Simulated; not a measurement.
# GaP (P6_3mc): settings compared

Aim: see how the results for GaP move with the level of theory and the settings. Levels: r2SCAN, LDA. Tasks: single point, equation of state, band structure.

All numbers are computed with an electronic-structure code; they aren't measurements. Logs are shortened: lines on timing, memory, paths and dates and some standing lists are left out, and cuts for length are marked.

**1. The structure**

Symmetry: P6_3mc, No. 186, hexagonal system. Conventional cell: a = 3.842 Å, b = 3.842 Å, c = 6.333 Å, α = 90.00°, β = 90.00°, γ = 120.00°. Ga (site symmetry 3m) has 4 P at 2.36 to 2.37 Å as nearest neighbours. P (site symmetry 3m) has 4 Ga at 2.36 to 2.37 Å as nearest neighbours.

Measurements of this composition are mostly on another form, of space group No. 216.

**2. Single point, r2SCAN, 19.02 Å³/atom (volume scaled by 0.94)**

input.yaml reads:

```yaml
crystal:
  lattice:
    - [3.7632944529, 0.0, 0.0]
    - [-1.8816472265, 3.2591085982, 0.0]
    - [0.0, 0.0, 6.2036529297]
  atoms:
    - { symbol: Ga, position: [0.3333333333, 0.6666666667, 5.449e-05] }
    - { symbol: Ga, position: [0.6666666667, 0.3333333333, 0.50005449] }
    - { symbol: P, position: [0.3333333333, 0.6666666667, 0.37394551] }
    - { symbol: P, position: [0.6666666667, 0.3333333333, 0.87394551] }
hamiltonian:
  xc: r2scan
  pseudopotentials: { kind: paw }
kpoints:
  mp_grid: { grid: [8, 8, 4] }
scf:
  occupations: { method: fermi_dirac, width: 0.05 }
output:
  forces: true
  stress: true
  eigenvalues: true
  write_density: true
  write_potential: true
  elf: true
  volumetric_format: npy
```

Potentials or basis: built-in PAW.

Run with:

```console
$ dft run input.yaml --threads 2 --pin off --max-ram 5632MiB --backend cpu --events-out ev --progress --plain --runs-dir out
```

Log:

```text
Warning: RAYON_NUM_THREADS=2 ignored (pool sized by the plan → 2); use --threads N
Engine: dft, aarch64-unknown-linux-gnu
Pseudopotentials: kind: paw
Pseudopotential: Ga, paw, valence charge 13, recommended cutoff 500 eV (meta_gga), Ga.paw
Pseudopotential: P, paw, valence charge 5, recommended cutoff 500 eV (meta_gga), P.paw
Functional definition: r2SCAN
  parameter k0 = 0.174
  parameter k1 = 0.065
  parameter a1 = 4.9479
  exchange = r2scan_x(k0 = k0, k1 = k1, a1 = a1)
  correlation = r2scan_c
Crystal: 4 atoms, lattice volume = 76.088 Å³
Basis set: ecut = 500 eV, 1919 PW (Γ), exchange–correlation on 120×120×192 points (64 copies of the dense FFT grid, shifted against one another)
Bands: 22, of which v1, the nominal top of the filled ones, is band 18 counted from 1 (17 counted from 0)
Symmetry: 12 space group operations
Space group: P63mc (ITA 186), of the structure as read, at distance tolerance 4.2e-5 Å
k-points: 30 of 256 (time reversal used)
Non-local potential: Ga, projectors of the file, l = 0: 2, l = 1: 2, l = 2: 3, l = 3: 1
Non-local potential: P, projectors of the file, l = 0: 2, l = 1: 2, l = 2: 2
PAW form: soft (Blöchl's): semilocal exchange-correlation on the pseudo side does not see the compensation charge
PAW frozen core: Ga, regenerated for the run's functional (the file was generated under x = pbe(κ = 0.804, μ = 0.2195149727645171), c = pbe(β = 0.06672455060314922))
PAW frozen core: P, regenerated for the run's functional (the file was generated under x = pbe(κ = 0.804, μ = 0.2195149727645171), c = pbe(β = 0.06672455060314922))
PAW one-centre angular grid: Ga, 590 points (default); XC on 160 Gauss nodes
PAW one-centre angular grid: P, 302 points (default); XC on 160 Gauss nodes
Initial density: superposition of atomic densities (neutral atoms: chi_scale 0, normalization atom), corrected by the library's trained network
Initial wavefunctions: pseudopotential atomic-orbital guess
Functional: x = r2scan, c = r2scan; τ floored in thin density (d = 2e-4 eV/Å³)
SCF iter   1: F=—  HF=-9100.812153 eV  |F-HF|=—  |Δ(HF+E_count)|=         —  Δρ=8.93e-3  dr2=3.75e-2  dr2_τ=1.90e-2  ethr=1.77e-3  ⟨swp⟩=6.2  Hψ=3337  notcnv=0
preconditioner: auto → Resta (q_TF=auto, 2.408 Å⁻¹)  ε∞=3.9  [insulator: Δε(μ)=1.624 eV  Ē_g=14.966 eV  σ=0.050 eV  W_gap=1.00  n_scr=22 (ndim 8)  ℏωp=25.5 eV  f_vac=0.016  D(μ)=0.00/eV (n_scr^D=0)  ε∞_Penn≈3.9]
SCF iter   2: F=—  HF=-9100.837687 eV  |F-HF|=—  |Δ(HF+E_count)|=   2.55e-2  Δρ=2.13e-3  dr2=1.90e-3  dr2_τ=2.10e-4  ethr=1.04e-4  ⟨swp⟩=2.8  Hψ=1605  notcnv=0
SCF iter   3: F=—  HF=-9100.836482 eV  |F-HF|=—  |Δ(HF+E_count)|=   1.21e-3  Δρ=1.97e-3  dr2=1.21e-3  dr2_τ=2.79e-5  ethr=5.27e-6  ⟨swp⟩=2.0  Hψ=1222  notcnv=0
SCF iter   4: F=—  HF=-9100.836620 eV  |F-HF|=—  |Δ(HF+E_count)|=   1.39e-4  Δρ=2.88e-4  dr2=3.45e-5  dr2_τ=2.02e-6  ethr=3.37e-6  ⟨swp⟩=1.8  Hψ=810  notcnv=0
SCF iter   5: F=—  HF=-9100.836631 eV  |F-HF|=—  |Δ(HF+E_count)|=   1.10e-5  Δρ=5.19e-5  dr2=1.59e-6  dr2_τ=2.21e-7  ethr=9.59e-8  ⟨swp⟩=2.0  Hψ=838  notcnv=0
SCF iter   6: F=-9100.836633 eV  HF=-9100.836633 eV  |F-HF|=1.12e-9  |Δ(HF+E_count)|=   1.60e-6  Δρ=7.62e-6  dr2=5.84e-8  dr2_τ=4.62e-10  ethr=2.78e-10  ⟨swp⟩=10.9  Hψ=5754  notcnv=0
SCF 1 converged in 6 iterations: F = -9100.836633 eV  dr2 = 5.84e-8
SCF converged after 6 iterations
Free energy (F): -9100.836633 eV
Harris-Foulkes:  -9100.836633 eV  (|F-HF|=1.12e-9)
Internal energy: -9100.836633 eV  (E = F + TS)
E sigma→0 (E₀):  -9100.836633 eV
Fermi energy:    8.658811 eV
--- Per-component energies (eV) ---
  E_band       = -111.813964
  E_kinetic    = 375.241813
  E_local      = -4326.737773  (includes V_loc(G=0)·N_el)
  E_nonlocal   = 920.861827
  E_hartree    = 2011.707114
  E_xc         = -244.185776
  E_vxc        = -252.742224  (∫ρ·V_xc dr)
  E_paw        = -5158.639420  (= ΣΔE_a)
  E_vpaw       = -864.005269  (= ΣTr[D̂ρ^β])
  E_aug_tail   = -0.000072  (compensation charges beyond the density's cutoff)
  E_vtau       = 12.142853  (kinetic-family band-sum trace: ∫τ·v_τ [+ j·A + Jᵃ·Aᵃ] dr)
  E_ewald      = -2677.596522
  E_core_change = -1.487824  (= ΣΔE_core)
  E_smearing   = -0.000000  (= −TS)
  E_closure    = -0.000000  (closes the sum)
  Σ components = -9100.836633   (vs F -9100.836633, Δ=0.00e0)
--- Forces (eV/Å), atoms counted from 1 ---
  atom   1  Ga     0.00000000    -0.00000000     0.02685880
  atom   2  Ga    -0.00000000     0.00000000     0.02685880
  atom   3  P      0.00000000    -0.00000000    -0.02690970
  atom   4  P      0.00000000     0.00000000    -0.02690970
  max |Σ_I F_I| component: 1.02e-4 eV/Å
--- Stress (GPa, compression-positive) ---
        6.238947      -0.000000       0.000000
       -0.000000       6.238947       0.000000
        0.000000       0.000000       6.399565
  P = ⅓ Tr σ = 6.2925 GPa (62.925 kbar)
--- Band table (eV; the first three rows and the last of 30) ---
  k-point 0: bands = ["-7.5146", "-7.3923", "-7.3860", "-7.3860", "-7.3666", "-7.3666", "-7.2705", "-7.2705", "-7.2446", "-7.2446", "-5.8242", "-3.4558", "0.4584", "6.4151", "6.4151", "7.6209", "7.8307", "7.8307", "9.7366", "10.7437", "11.7021", "11.7021"]
  k-point 1: bands = ["-7.4993", "-7.4142", "-7.3838", "-7.3838", "-7.3701", "-7.3701", "-7.2661", "-7.2661", "-7.2478", "-7.2478", "-5.5937", "-4.0300", "1.4405", "5.9794", "6.5811", "6.5811", "7.5656", "7.5656", "9.9490", "11.3691", "11.9311", "11.9311"]
  k-point 2: bands = ["-7.4598", "-7.4598", "-7.3776", "-7.3776", "-7.3776", "-7.3776", "-7.2564", "-7.2564", "-7.2564", "-7.2564", "-4.9436", "-4.9436", "3.5381", "3.5381", "7.0271", "7.0271", "7.0271", "7.0271", "10.5639", "10.5639", "12.5360", "12.5360"]
  k-point 29: bands = ["-7.5261", "-7.5261", "-7.3394", "-7.3394", "-7.3360", "-7.3360", "-7.2676", "-7.2676", "-7.2554", "-7.2554", "-2.6888", "-2.6888", "0.6279", "0.6279", "3.5770", "3.5770", "5.8051", "5.8051", "10.6763", "10.6763", "13.0366", "13.0366"]
```

Run time: 8.1 s. Hardware: 2 threads of Arm Neoverse V1, shared host; peak memory 0.5 GiB.

Results:

```
Free energy            : -9100.8366 eV
Pressure               : 6.3 GPa
Largest force          : 0.027 eV/Å
Band gap on the k mesh : 1.69 eV, indirect (least direct gap 1.91 eV)
```

Caveat: the PAW data sets come from PBE, with cores solved anew for the run's functional, which leaves a small shift of forces and pressure.

**3. Single point, r2SCAN, 19.43 Å³/atom (volume scaled by 0.96)**

input.yaml: that of step 2 with these lines changed.

```diff
@@ -2,5 +2,5 @@
   lattice:
-    - [3.7632944529, 0.0, 0.0]
-    - [-1.8816472265, 3.2591085982, 0.0]
-    - [0.0, 0.0, 6.2036529297]
+    - [3.7897973998, 0.0, 0.0]
+    - [-1.8948986999, 3.2820608234, 0.0]
+    - [0.0, 0.0, 6.2473420659]
   atoms:
```

Potentials or basis: built-in PAW.

Run with:

```console
$ dft run input.yaml --threads 2 --pin off --max-ram 5632MiB --backend cpu --events-out ev --progress --plain --runs-dir out
```

Wall time 8.2 s (2 threads of Arm Neoverse V1, shared host); peak memory 0.49 GiB.

Results (log left out):

* Free energy: -9100.8884 eV
* Pressure: 4.0 GPa
* Largest force: 0.018 eV/Å
* Band gap on the k mesh: 1.73 eV, indirect (least direct gap 1.85 eV)

Caveat: the PAW data sets come from PBE, with cores solved anew for the run's functional, which leaves a small shift of forces and pressure.

**4. Single point, r2SCAN, 19.83 Å³/atom (volume scaled by 0.98)**

input.yaml: that of step 3 with these lines changed.

```diff
@@ -2,5 +2,5 @@
   lattice:
-    - [3.7897973998, 0.0, 0.0]
-    - [-1.8948986999, 3.2820608234, 0.0]
-    - [0.0, 0.0, 6.2473420659]
+    - [3.8159347595, 0.0, 0.0]
+    - [-1.9079673797, 3.3046964409, 0.0]
+    - [0.0, 0.0, 6.2904285451]
   atoms:
@@ -21,5 +21 @@
   eigenvalues: true
-  write_density: true
-  write_potential: true
-  elf: true
-  volumetric_format: npy
```

Run with:

```console
$ dft run input.yaml --threads 2 --pin off --max-ram 5632MiB --backend cpu --events-out ev --progress --plain --runs-dir out
```

It took 7.8 s on 2 threads of Arm Neoverse V1, shared host; peak memory 0.5 GiB.

It converged, with:

```
Free energy            : -9100.9181 eV
Pressure               : 1.9 GPa
Largest force          : 0.010 eV/Å
Band gap on the k mesh : 1.75 eV, indirect (least direct gap 1.79 eV)
```

Caveat: the PAW data sets come from PBE, with cores solved anew for the run's functional, which leaves a small shift of forces and pressure.

**5. Single point, r2SCAN, 20.24 Å³/atom**

input.yaml: that of step 4 with these lines changed.

```diff
@@ -2,5 +2,5 @@
   lattice:
-    - [3.8159347595, 0.0, 0.0]
-    - [-1.9079673797, 3.3046964409, 0.0]
-    - [0.0, 0.0, 6.2904285451]
+    - [3.8417188846, 0.0, 0.0]
+    - [-1.9208594423, 3.3270261483, 0.0]
+    - [0.0, 0.0, 6.33293273]
   atoms:
```

Run with:

```console
$ dft run input.yaml --threads 2 --pin off --max-ram 5632MiB --backend cpu --events-out ev --progress --plain --runs-dir out
```

It took 8.2 s on 2 threads of Arm Neoverse V1, shared host; peak memory 0.5 GiB.

Results (log left out):

* Free energy: -9100.9281 eV
* Pressure: 0.1 GPa
* Band gap on the k mesh: 1.74 eV, direct

Caveat: the PAW data sets come from PBE, with cores solved anew for the run's functional, which leaves a small shift of forces and pressure.

**6. Single point, r2SCAN, 20.64 Å³/atom (volume scaled by 1.02)**

input.yaml: that of step 5 with these lines changed.

```diff
@@ -2,5 +2,5 @@
   lattice:
-    - [3.8417188846, 0.0, 0.0]
-    - [-1.9208594423, 3.3270261483, 0.0]
-    - [0.0, 0.0, 6.33293273]
+    - [3.867161473, 0.0, 0.0]
+    - [-1.9335807365, 3.3490600762, 0.0]
+    - [0.0, 0.0, 6.3748739041]
   atoms:
```

Potentials or basis: built-in PAW.

Run with:

```console
$ dft run input.yaml --threads 2 --pin off --max-ram 5632MiB --backend cpu --events-out ev --progress --plain --runs-dir out
```

Run time: 6.9 s. Hardware: 2 threads of Arm Neoverse V1, shared host; peak memory 0.49 GiB.

It converged, with:

| Item | Value |
| --- | --- |
| Free energy | -9100.9203 eV |
| Pressure | -1.6 GPa |
| Largest force | 0.005 eV/Å |
| Band gap on the k mesh | 1.68 eV, direct |

Caveat: the PAW data sets come from PBE, with cores solved anew for the run's functional, which leaves a small shift of forces and pressure.

**7. Single point, r2SCAN, 21.05 Å³/atom (volume scaled by 1.04)**

input.yaml: that of step 6 with these lines changed.

```diff
@@ -2,5 +2,5 @@
   lattice:
-    - [3.867161473, 0.0, 0.0]
-    - [-1.9335807365, 3.3490600762, 0.0]
-    - [0.0, 0.0, 6.3748739041]
+    - [3.8922736148, 0.0, 0.0]
+    - [-1.9461368074, 3.3708078289, 0.0]
+    - [0.0, 0.0, 6.4162703492]
   atoms:
```

Run with:

```console
$ dft run input.yaml --threads 2 --pin off --max-ram 5632MiB --backend cpu --events-out ev --progress --plain --runs-dir out
```

Wall time 6.9 s (2 threads of Arm Neoverse V1, shared host); peak memory 0.49 GiB.

It converged, with:

```yaml
Free_energy: -9100.8965 eV
Pressure: -3.1 GPa
Largest_force: 0.011 eV/Å
Band_gap_on_the_k_mesh: 1.63 eV, direct
```

Caveat: the PAW data sets come from PBE, with cores solved anew for the run's functional, which leaves a small shift of forces and pressure.

**8. Single point, r2SCAN, 21.45 Å³/atom (volume scaled by 1.06)**

input.yaml: that of step 7 with these lines changed.

```diff
@@ -2,5 +2,5 @@
   lattice:
-    - [3.8922736148, 0.0, 0.0]
-    - [-1.9461368074, 3.3708078289, 0.0]
-    - [0.0, 0.0, 6.4162703492]
+    - [3.9170658349, 0.0, 0.0]
+    - [-1.9585329174, 3.3922785213, 0.0]
+    - [0.0, 0.0, 6.457139415]
   atoms:
@@ -21 +21,5 @@
   eigenvalues: true
+  write_density: true
+  write_potential: true
+  elf: true
+  volumetric_format: npy
```

Run with:

```console
$ dft run input.yaml --threads 2 --pin off --max-ram 5632MiB --backend cpu --events-out ev --progress --plain --runs-dir out
```

It took 10 s on 2 threads of Arm Neoverse V1, shared host; peak memory 0.49 GiB.

It converged, with:

* Free energy: -9100.8584 eV
* Pressure: -4.4 GPa
* Largest force: 0.017 eV/Å
* Band gap on the k mesh: 1.57 eV, direct

Caveat: the PAW data sets come from PBE, with cores solved anew for the run's functional, which leaves a small shift of forces and pressure.

**9. Equation of state, r2SCAN**

Potentials or basis: built-in PAW.

No new run: the results of the series are fitted here.

What came out:

```yaml
Equilibrium_volume: 20.25 Å³/atom
Bulk_modulus_at_fixed_shape_and_positions: 87 GPa
Pressure_derivative_of_the_bulk_modulus: 4.4
```

Energy against volume, from the lowest point:
```csv
volume (Å³/atom),energy (meV/atom)
19.022,22.86
19.427,9.92
19.831,2.48
20.236,0.00
20.641,1.95
21.046,7.89
21.450,17.41
```

Caveat: the cell was scaled at fixed shape and fractional positions, which overstates the stiffness of a crystal with free parameters, most of all of layers and chains; the PAW data sets were made with another functional, which shifts forces and pressure a little.

**10. Band structure, LDA**

input.yaml reads:

```yaml
crystal:
  lattice:
    - [3.8417188846, 0.0, 0.0]
    - [-1.9208594423, 3.3270261483, 0.0]
    - [0.0, 0.0, 6.33293273]
  atoms:
    - { symbol: Ga, position: [0.3333333333, 0.6666666667, 5.449e-05] }
    - { symbol: Ga, position: [0.6666666667, 0.3333333333, 0.50005449] }
    - { symbol: P, position: [0.3333333333, 0.6666666667, 0.37394551] }
    - { symbol: P, position: [0.6666666667, 0.3333333333, 0.87394551] }
hamiltonian:
  xc: lda
  pseudopotentials: { kind: paw }
kpoints:
  mp_grid: { grid: [8, 8, 4] }
  band_path:
    path:
      - [[0.0, 0.0, 0.0], [0.5, 0.0, 0.0], [0.3333333333, 0.3333333333, 0.0], [0.0, 0.0, 0.0], [0.0, 0.0, 0.5], [0.5, 0.0, 0.5], [0.3333333333, 0.3333333333, 0.5], [0.0, 0.0, 0.5]]
      - [[0.5, 0.0, 0.5], [0.5, 0.0, 0.0]]
      - [[0.3333333333, 0.3333333333, 0.0], [0.3333333333, 0.3333333333, 0.5]]
    npoints: 14
scf:
  occupations: { method: fermi_dirac, width: 0.05 }
  n_extra_bands: 10
output:
  forces: true
  stress: true
  eigenvalues: true
  fatbands: true
```

Run with:

```console
$ dft run input.yaml --threads 2 --pin off --max-ram 5632MiB --backend cpu --events-out ev --progress --plain --runs-dir out
```

Wall time 17 s (2 threads of Arm Neoverse V1, shared host); peak memory 0.39 GiB.

The run converged. Its results:

| Property | Result |
| --- | --- |
| Free energy | -8867.4752 eV |
| Pressure | -2.8 GPa |
| Largest force | 0.008 eV/Å |
| Band gap on the k mesh | 1.20 eV, direct |
| Band gap along the path | 1.20 eV, direct |

Forces on the atoms (eV/Å):
```
Ga   0.000  0.000 -0.008
Ga   0.000  0.000 -0.008
P    0.000  0.000  0.008
P    0.000  0.000  0.008
```

Levels at the corners of the path, in eV from the valence-band top:
| point | band 14 | band 15 | band 16 | band 17 | band 18 | band 19 | band 20 | band 21 | band 22 | band 23 |
| --- | --- | --- | --- | --- | --- | --- | --- | --- | --- | --- |
| Γ | -1.26 | -1.26 | -0.19 | 0.00 | 0.00 | 1.20 | 1.62 | 3.54 | 3.54 | 3.92 |
| M | -5.75 | -4.26 | -2.78 | -2.52 | -1.22 | 1.37 | 2.73 | 3.68 | 4.54 | 5.73 |
| K | -6.22 | -4.75 | -3.17 | -3.17 | -2.91 | 2.06 | 4.88 | 4.88 | 6.66 | 6.79 |
| Γ | -1.26 | -1.26 | -0.19 | 0.00 | 0.00 | 1.20 | 1.62 | 3.54 | 3.54 | 3.92 |
| A | -4.09 | -0.71 | -0.71 | -0.71 | -0.71 | 1.97 | 1.97 | 4.32 | 4.32 | 4.32 |
| L | -6.80 | -2.21 | -2.21 | -2.13 | -2.13 | 1.52 | 1.52 | 2.92 | 2.92 | 6.84 |
| H | -6.79 | -4.02 | -4.02 | -1.76 | -1.76 | 2.34 | 2.34 | 4.67 | 4.67 | 6.24 |
| A | -4.09 | -0.71 | -0.71 | -0.71 | -0.71 | 1.97 | 1.97 | 4.32 | 4.32 | 4.32 |
| L | -6.80 | -2.21 | -2.21 | -2.13 | -2.13 | 1.52 | 1.52 | 2.92 | 2.92 | 6.84 |
| M | -5.75 | -4.26 | -2.78 | -2.52 | -1.22 | 1.37 | 2.73 | 3.68 | 4.54 | 5.73 |
| K | -6.22 | -4.75 | -3.17 | -3.17 | -2.91 | 2.06 | 4.88 | 4.88 | 6.66 | 6.79 |
| H | -6.79 | -4.02 | -4.02 | -1.76 | -1.76 | 2.34 | 2.34 | 4.67 | 4.67 | 6.24 |

Caveat: the PAW data sets come from PBE, with cores solved anew for the run's functional, which leaves a small shift of forces and pressure.
